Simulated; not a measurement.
input.yaml

```yaml
crystal:
  lattice:
    - [0.10591972, 2.4740992997, 2.6347795149]
    - [2.5594176342, 0.10591972, 2.6347795149]
    - [2.6653373542, 2.5800190197, 0.0]
  atoms:
    - { symbol: "Y", position: [0.0283233377, 0.0283233377, -0.0283233377] }
    - { symbol: "N", position: [0.7216766623, 0.7216766623, 0.7783233377] }
basis:
  ecutwfc: 500
kpoints:
  mp_grid: { grid: [10, 10, 10] }
hamiltonian:
  xc: r2scan
scf:
  occupations: { method: gaussian, width: 0.02 }
output:
  forces: true
  stress: true
  eigenvalues: true
```

Run as
```bash
dft run input.yaml --threads 1 --pin off --max-ram 2560MiB --backend cpu --events-out ev --progress --plain --runs-dir out
```

All numbers below come from an electronic-structure code, DFT r2SCAN, scalar-relativistic, plane waves, PAW.

From the run's log, abridged:

```
Pseudopotentials: kind: paw
Pseudopotential: Y, paw, valence charge 11, recommended cutoff 500 eV (meta_gga)
Pseudopotential: N, paw, valence charge 5, recommended cutoff 500 eV (meta_gga)
Functional definition: r2SCAN
Crystal: 2 atoms, lattice volume = 33.309 Å³
Basis set: ecut = 500 eV, 857 PW (Γ), exchange–correlation on 108×108×120 points (64 copies of the dense FFT grid, shifted against one another)
Bands: 12, of which v1, the nominal top of the filled ones, is band 8 counted from 1 (7 counted from 0)
Symmetry: 2 space group operations
Space group: C2 (ITA 5), of the structure as read, at distance tolerance 3.2e-5 Å
k-points: 282 of 1000 (time reversal used)
Initial density: superposition of atomic densities (neutral atoms: chi_scale 0, normalization atom), corrected by the library's trained network
Initial wavefunctions: pseudopotential atomic-orbital guess
Functional: x = r2scan, c = r2scan; τ floored in thin density (d = 2e-4 eV/Å³)
SCF iter   1: F=—  HF=-4246.780297 eV  |F-HF|=—  |Δ(HF+E_count)|=         —  Δρ=1.07e-2  dr2=5.07e-2  dr2_τ=1.59e-1  ethr=1.77e-3  ⟨swp⟩=6.2  Hψ=19882  notcnv=0
SCF iter   2: F=—  HF=-4246.838795 eV  |F-HF|=—  |Δ(HF+E_count)|=   5.85e-2  Δρ=9.06e-3  dr2=1.93e-2  dr2_τ=4.65e-3  ethr=3.17e-4  ⟨swp⟩=2.1  Hψ=7996  notcnv=0
SCF iter   3: F=—  HF=-4246.835079 eV  |F-HF|=—  |Δ(HF+E_count)|=   3.72e-3  Δρ=3.18e-3  dr2=1.95e-3  dr2_τ=1.48e-4  ethr=1.21e-4  ⟨swp⟩=2.0  Hψ=5596  notcnv=0
SCF iter   4: F=—  HF=-4246.835079 eV  |F-HF|=—  |Δ(HF+E_count)|=   4.62e-7  Δρ=6.08e-4  dr2=1.22e-4  dr2_τ=2.00e-5  ethr=1.22e-5  ⟨swp⟩=2.6  Hψ=5750  notcnv=0
SCF iter   5: F=—  HF=-4246.835064 eV  |F-HF|=—  |Δ(HF+E_count)|=   1.51e-5  Δρ=1.90e-4  dr2=1.51e-5  dr2_τ=5.48e-7  ethr=7.62e-7  ⟨swp⟩=2.4  Hψ=4816  notcnv=0
SCF iter   6: F=—  HF=-4246.835063 eV  |F-HF|=—  |Δ(HF+E_count)|=   1.88e-7  Δρ=2.18e-5  dr2=9.30e-8  dr2_τ=1.99e-8  ethr=6.25e-10  ⟨swp⟩=4.8  Hψ=17541  notcnv=0
SCF iter   7: F=-4246.835064 eV  HF=-4246.835064 eV  |F-HF|=5.54e-9  |Δ(HF+E_count)|=   7.52e-8  Δρ=5.74e-6  dr2=1.22e-8  dr2_τ=8.01e-10  ethr=5.81e-10  ⟨swp⟩=2.8  Hψ=12483  notcnv=0
SCF 1 converged in 7 iterations: F = -4246.835064 eV  dr2 = 1.22e-8
SCF converged after 7 iterations
Free energy (F): -4246.835064 eV
Harris-Foulkes:  -4246.835064 eV  (|F-HF|=5.54e-9)
Internal energy: -4246.835064 eV  (E = F + TS)
E sigma→0 (E₀):  -4246.835064 eV
Fermi energy:    10.522595 eV
--- Per-component energies (eV) ---
  E_band       = -88.308438
  E_kinetic    = 446.409173
  E_local      = -798.245101  (includes V_loc(G=0)·N_el)
  E_nonlocal   = 96.429414
  E_hartree    = 266.161191
  E_xc         = -231.748010
  E_vxc        = -312.790432  (∫ρ·V_xc dr)
  E_paw        = -2971.113586  (= ΣΔE_a)
  E_vpaw       = -69.921394  (= ΣTr[D̂ρ^β])
  E_aug_tail   = 0.000021  (compensation charges beyond the density's cutoff)
  E_vtau       = 17.488623  (kinetic-family band-sum trace: ∫τ·v_τ [+ j·A + Jᵃ·Aᵃ] dr)
  E_ewald      = -1054.544647
  E_core_change = -0.183518  (= ΣΔE_core)
  E_smearing   =  0.000000  (= −TS)
--- Forces (eV/Å), atoms counted from 1 ---
  atom   1  Y      0.00000000     0.00000000    -4.96544902
  atom   2  N      0.00000000     0.00000000     4.96548803
--- Stress (GPa, compression-positive) ---
       28.879030     -28.619195       0.000000
      -28.619196      27.490047       0.000000
        0.000000       0.000000      19.993925
  P = ⅓ Tr σ = 25.4543 GPa (254.543 kbar)
--- Band table (eV; the first three rows and the last of 282) ---
  k-point 0: bands = ["-31.6915", "-11.0241", "-11.0163", "-10.9398", "-3.3605", "6.9997", "7.5379", "7.6725", "11.9670", "15.4865", "16.0357", "17.5328"]
  k-point 1: bands = ["-31.6848", "-11.0866", "-11.0332", "-10.9646", "-3.2750", "6.9835", "7.5729", "7.6252", "12.3714", "15.4762", "15.9245", "17.4909"]
  k-point 2: bands = ["-31.6671", "-11.2988", "-11.0571", "-10.9905", "-3.0707", "6.9670", "7.4626", "7.8013", "13.3082", "15.5556", "15.7409", "17.3969"]
  k-point 281: bands = ["-31.5848", "-12.0132", "-11.2611", "-11.2113", "-2.1863", "6.3711", "9.2371", "9.3704", "11.5208", "16.5873", "17.6101", "17.7263"]
```

The calculation finished and met its thresholds.

Time and hardware: the r2SCAN single point behind this (2 atoms in its input) needed 58 s (wall time) on one thread (processor not recorded). The program was a development build.
